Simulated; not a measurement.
**SnAs: the effect of target pressure**

SnAs:

```
Sn As
1.0
     0.00000    2.84050    2.84050
     2.84050    0.00000    2.84050
     2.84050    2.84050    0.00000
Sn As
1 1
Cartesian
  0.0000 0.0000 0.0000
  2.8405 2.8405 2.8405
```

Alike in all runs:

* Program: an electronic-structure code
* Task: relaxation of cell and atoms
* Functional: PBEsol
* Potentials or basis: all-electron LAPW, scalar-relativistic
* Basis error allowed: 0.001 eV/atom
* k mesh: 8 × 8 × 8
* Occupations: fermi-dirac, width 0.05 eV
* Spin: no spin polarisation

Each run relaxes the cell or the atoms first.

Question: One run gave: relaxed volume 23.36 Å³/atom. Which target pressure did it use?
A. 30 GPa
B. 10 GPa
C. 0 GPa
D. 20 GPa
E. 5 GPa

Answer: C.

```csv
target pressure,relaxed volume (Å³/atom)
0 GPa,23.36
5 GPa,21.96
10 GPa,20.95
20 GPa,19.48
30 GPa,18.41
```

Caveats: the volume moved by over 15 % (some runs).

Timing: 5 timed runs behind this (PBEsol cell relaxation; inputs of 2 atoms) took 22 to 33 s of wall time each (median 28 s), on one thread of Arm Neoverse V1. The hosts were shared with other jobs. The program was a development build.
